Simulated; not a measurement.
Set up this calculation, as the native input.

```
Task                                : band structure
Functional                          : PBEsol
Potentials or basis                 : built-in PAW
Cutoff                              : 420 eV (not typed: the program's choice for these potentials)
k mesh                              : 7 × 7 × 7
Occupations                         : fermi-dirac, width 0.05 eV
Spin                                : spin-orbit coupling, no magnetisation
Path                                : [["G", "X", "M", "G", "R", "X"], ["M", "R"]]
Points for each segment of the path : 14
```

Crystal: SnPt3.

```
Pt Sn
1.0
     4.00000    0.00000    0.00000
     0.00000    4.00000    0.00000
     0.00000    0.00000    4.00000
Pt Sn
3 1
Direct
  0.50000 0.50000 0.00000
  0.50000 0.00000 0.50000
  0.00000 0.50000 0.50000
  0.00000 0.00000 0.00000
```

These files were run (other wordings do the same):

input.yaml

```yaml
crystal:
  lattice:
    - [4.0, 0.0, 0.0]
    - [0.0, 4.0, 0.0]
    - [0.0, 0.0, 4.0]
  atoms:
    - { symbol: Pt, position: [0.5, 0.5, 0.0] }
    - { symbol: Pt, position: [0.5, 0.0, 0.5] }
    - { symbol: Pt, position: [0.0, 0.5, 0.5] }
    - { symbol: Sn, position: [0.0, 0.0, 0.0] }
hamiltonian:
  xc: pbesol
  pseudopotentials: { kind: paw_fr }
magnetization:
  noncollinear: true
  spin_orbit: true
kpoints:
  mp_grid: { grid: [7, 7, 7] }
  band_path:
    path:
      - [[0.0, 0.0, 0.0], [0.0, 0.5, 0.0], [0.5, 0.5, 0.0], [0.0, 0.0, 0.0], [0.5, 0.5, 0.5], [0.0, 0.5, 0.0]]
      - [[0.5, 0.5, 0.0], [0.5, 0.5, 0.5]]
    npoints: 14
scf:
  occupations: { method: fermi_dirac, width: 0.05 }
  n_extra_bands: 10
output:
  forces: true
  stress: true
  eigenvalues: true
  fatbands: false
  write_density: true
  write_potential: true
  elf: true
  volumetric_format: npy
```

Potentials or basis: built-in PAW.

The run is started by

```sh
$ dft run input.yaml --threads 2 --pin off --max-ram 5632MiB --backend cpu --events-out ev --progress --plain --runs-dir out
```

It gave:

| Item | Value |
| --- | --- |
| Pressure | 0.9 GPa |
| Band gap on the k mesh | none (metal or under the smearing width) |

Caveat: the PAW data sets come from PBE, with cores solved anew for the run's functional, which leaves a small shift of forces and pressure.

Wall time 63 s on 2 threads of Arm Neoverse V1 (shared host), peak memory 0.8 GiB.
